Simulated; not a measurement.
**Structure relaxation of SrCuO2**

These are results of DFT PBE, scalar-relativistic, plane waves, PAW, not measurements.

The start is a database structure of SrCuO2, space group Cmcm (No. 63).

Input of the last, converged step (default PAW datasets):

```yaml
crystal:
  lattice:
    - [1.7825, -8.163, 0.0]
    - [1.7825, 8.163, 0.0]
    - [0.0, 0.0, 3.921]
  atoms:
    - { symbol: Sr, position: [0.6686, 0.3314, 0.25] }
    - { symbol: Sr, position: [0.3314, 0.6686, 0.75] }
    - { symbol: Cu, position: [0.939, 0.061, 0.25] }
    - { symbol: Cu, position: [0.061, 0.939, 0.75] }
    - { symbol: O, position: [0.055, 0.945, 0.25] }
    - { symbol: O, position: [0.945, 0.055, 0.75] }
    - { symbol: O, position: [0.822, 0.178, 0.25] }
    - { symbol: O, position: [0.178, 0.822, 0.75] }
basis:
  ecutwfc: 420
kpoints:
  mp_grid: { grid: [12, 12, 10] }
hamiltonian:
  xc: pbe
scf:
  occupations: { method: gaussian, width: 0.1 }
output:
  forces: true
  stress: true
  eigenvalues: true
relax:
  adjacent_minimum: "off"
  f_tol: 0.01
  max_steps: 80
  cell: { stress_tol: 0.05 }
```

Launched as:

```bash
dft run input.yaml --threads 1 --pin off --max-ram 2560MiB --backend cpu --events-out ev --progress --plain --runs-dir out
```

The run took 13 min on 1 thread of Arm Neoverse V2, on a shared host, peak memory 1.1 GiB.

End of the output:

```
SCF converged after 7 iterations
Free energy (F): -22612.371953 eV
Harris-Foulkes:  -22612.371953 eV  (|F-HF|=2.55e-11)
Internal energy: -22612.365989 eV  (E = F + TS)
E sigma→0 (E₀):  -22612.368971 eV
Entropy (-TS):   -0.005963 eV (-0.745 meV/atom)
Fermi energy:    9.433483 eV
--- Per-component energies (eV) ---
  E_band       = -1123.936076
  E_kinetic    = 1785.996585
  E_local      = -15079.239678  (includes V_loc(G=0)·N_el)
  E_nonlocal   = 1373.595262
  E_hartree    = 6421.812481
  E_xc         = -821.955869
  E_vxc        = -933.137548  (∫ρ·V_xc dr)
  E_paw        = -9340.227876  (= ΣΔE_a)
  E_vpaw       = -1114.785609  (= ΣTr[D̂ρ^β])
  E_aug_tail   = 0.010295  (compensation charges beyond the density's cutoff)
  E_ewald      = -6952.357190
  E_smearing   = -0.005963  (= −TS)
  E_closure    = 0.000000  (closes the sum)
  Σ components = -22612.371953   (vs F -22612.371953, Δ=0.00e0)
--- Forces (eV/Å), atoms counted from 1 ---
  atom   1  Sr     0.00000000     0.00125473     0.00000000
  atom   2  Sr     0.00000000    -0.00125473     0.00000000
  atom   3  Cu     0.00000000     0.00027055     0.00000000
  atom   4  Cu     0.00000000    -0.00027055     0.00000000
  atom   5  O      0.00000000    -0.00037361     0.00000000
  atom   6  O      0.00000000     0.00037361     0.00000000
  atom   7  O      0.00000000    -0.00157275     0.00000000
  atom   8  O      0.00000000     0.00157275     0.00000000
  max |Σ_I F_I| component: 8.67e-19 eV/Å
--- Stress (GPa, compression-positive) ---
        0.043760       0.000000       0.000000
        0.000000      -0.000192       0.000000
        0.000000       0.000000       0.021659
  P = ⅓ Tr σ = 0.0217 GPa (0.217 kbar)
--- Relaxed structure (8 steps of the walk, 7 accepted, 2 SCFs on fresh bases) ---
  F+E_penalty+E_count = -22612.37195289 eV   max|allowed force component| = 1.573e-3 eV/Å   (the final SCF, on the basis selected at the relaxed cell)
  cell:  # Å, volume = 117.8430 Å³
    - [1.826391, -8.093567, 0.0]
    - [1.826391, 8.093567, 0.0]
    - [0.0, 0.0, 3.986023]
  atoms:
    - { symbol: Sr, position: [0.667300, 0.332700, 0.25] }
    - { symbol: Sr, position: [0.332700, 0.667300, 0.75] }
    - { symbol: Cu, position: [0.938356, 0.061644, 0.25] }
    - { symbol: Cu, position: [0.061644, 0.938356, 0.75] }
    - { symbol: O, position: [0.055860, 0.944140, 0.25] }
    - { symbol: O, position: [0.944140, 0.055860, 0.75] }
    - { symbol: O, position: [0.820653, 0.179347, 0.25] }
    - { symbol: O, position: [0.179347, 0.820653, 0.75] }
```

Absolute energies hang on the potentials; compare differences alone.

The result has space group Cmcm (No. 63). Sr is coordinated by 7 O at 2.48–2.71 Å (next Cu at 3.20 Å); Cu has 4 O at 1.90–2.00 Å; around O on Wyckoff site c (2 atoms of the primitive cell) lie 3 Cu at 1.90–2.00 Å; O on Wyckoff site c (2 atoms of the primitive cell) has 1 Cu at 1.91 Å.

Against the elements it lies at -1.71 eV/atom. Energies over the elements count from the elements' standard structures at the same level (O₂ as a molecule), with no empirical corrections.

For metals, differences of a few meV/atom aren't resolved.

A structure relaxed within its symmetry needn't be a true minimum.